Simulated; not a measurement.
## Cd2SeS under changes of volume

One of the cells (28.023 Å³/atom); the others are scaled copies at fixed shape and fractional positions:

```xyz
4
Lattice="4.2977 0.0000 0.0000 -2.1488 3.7219 0.0000 0.0000 0.0000 7.0079" Properties=species:S:1:pos:R:3 pbc="T T T"
Cd    0.0000    2.4813    0.0676
Cd    0.0000    0.0000    3.4354
Se    0.0000    2.4813    4.3851
S     0.0000    0.0000    0.8576
```

The cell comes from a database or a generator and needn't be the stable form of this composition.

- Program: an electronic-structure code
- Functional: PBEsol
- Potentials or basis: built-in PAW
- Cutoff: 420 eV (not typed: the program's choice for these potentials)
- k mesh: 6 × 6 × 3
- Occupations: fermi-dirac, width 0.05 eV
- Spin: no spin polarisation

```tsv
volume (Å³/atom)	energy over the lowest point (meV/atom)	pressure (GPa)	gap on the mesh (eV)	largest force (eV/Å)
26.342	0.00	0.1	0.69	0.060
26.902	1.68	-1.0	0.65	0.050
27.463	7.13	-2.1	0.60	0.040
28.023	15.90	-2.9	0.56	0.032
28.584	27.63	-3.7	0.52	0.024
29.144	41.97	-4.4	0.48	0.029
29.705	?	?	?	?
```

Problem. What does the run at 29.705 Å³/atom give?

Solution. Energy over the lowest point 58.62 meV/atom; pressure -5.1 GPa; gap on the mesh 0.44 eV; largest force 0.041 eV/Å.

Worked out: A Birch-Murnaghan fit of order 3 (a polynomial in V^(-2/3)) to the other rows has its minimum at 26.39 Å³/atom with B0 = V·E''(V) = 56 GPa and B' = 4.7 at fixed shape and positions, which overstates the stiffness. It gives 58.65 meV/atom at 29.705 Å³/atom, against the run's 58.62, and -dE/dV = -5.1 GPa, against -5.1. A straight line through the other rows of the gap, of slope -2.09 eV per unit of ln V (its deformation potential), extrapolates to 0.44 eV, against the run's 0.44.

Energies are extrapolated to zero smearing.

Caveats: odd divisions of the mesh miss points on the zone boundary, where band edges often lie, so the gap on the mesh can be too wide; the PAW data sets come from PBE, with cores solved anew for the run's functional, which leaves a small shift of forces and pressure.

Spin-orbit coupling on Cd, Se is left out.

Time and hardware: 7 timed runs behind this (PBEsol single point; inputs of 4 atoms) took 3.6 to 5.3 s of wall time each (median 4.8 s), on one thread of Intel Xeon at 2.3 GHz. Launch command: `dft run input.yaml --threads 1 --pin off --max-ram 3584MiB --backend cpu --events-out ev --progress --plain --runs-dir out`. The hosts were shared with other jobs. The program was a development build.
